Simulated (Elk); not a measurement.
An Elk run on TaN with settings drawn from a wide range, so not all are converged; totals and levels move with the basis, and no second program has checked them. Level of theory: Elk 11.2.3 with local patches, DFT, Wu-Cohen GGA, all-electron APW+lo, Dirac cores, scalar-relativistic bands. Elk's input is in atomic units.

Command: `OMP_NUM_THREADS=1 elk` The run took 30 s on 1 thread of Arm Neoverse V1, on a shared host, peak memory 0.06 GiB.

```
tasks
  0
  110
  115
  21

xctype
  26

rgkmax
  7

gmaxvr
  12

lmaxapw
  8

lmaxo
  8

lmaxi
  2

nrmtscf
  1.5

nempty
  6

epspot
  1e-05

epsengy
  0.0001

maxscl
  100

swidth
  0.002

stype
  1

lradstp
  2

mixtype
  3

hmaxvr
  6

nxlo
  1

tforce
  .false.

sppath
  './'

avec
  5.62879504839 0.00000000000 0.00000000000
  -2.81439752418 4.87467950460 0.00000000000
  0.00000000000 0.00000000000 5.53351127119

atoms
  2
  'Ta.in'
  1
  0.000000000000 0.000000000000 0.500000000000   0.000 0.000 0.000
  'N.in'
  1
  0.666666666667 0.333333333333 0.000000000000   0.000 0.000 0.000

ngridk
  7 7 6

plot1d
  9 30
  0.0000000000 0.0000000000 0.0000000000
  0.5000000000 0.0000000000 0.0000000000
  0.3333333333 0.3333333333 0.0000000000
  0.0000000000 0.0000000000 0.0000000000
  0.0000000000 0.0000000000 0.5000000000
  0.5000000000 0.0000000000 0.5000000000
  0.3333333333 0.3333333333 0.5000000000
  0.0000000000 0.0000000000 0.5000000000
  0.5000000000 0.0000000000 0.5000000000
```

Muffin-tin radii in the species files: N 1.51, Ta 2.35 bohr.

Structure from Materials Project entry mp-1459 (possibly hypothetical), not relaxed further. The listed cell was then made from it by scaling, straining or moving an atom.

Spin–orbit coupling is left out, though it moves levels of the heavy atoms by tenths of an eV or more.

**Question.** What does the run give?

**Answer.** It converged; total energy -15679.7617 Ha, charge error 0.0005 e; sphere charges Ta1 70.39, N2 5.63 e; gap none; Ta1 core levels 1s 67270.3, 2s 11546.7, 2p1/2 11035.3, 2p3/2 9764.9, 3s 2641.7, 3p1/2 2414.5, 3p3/2 2141.0, 3d3/2 1757.1, 3d5/2 1697.5, 4s 535.1, 4p1/2 441.4, 4p3/2 378.4, 4d3/2 224.5, 4d5/2 212.9 eV below the Fermi level; 16 SCF iterations.
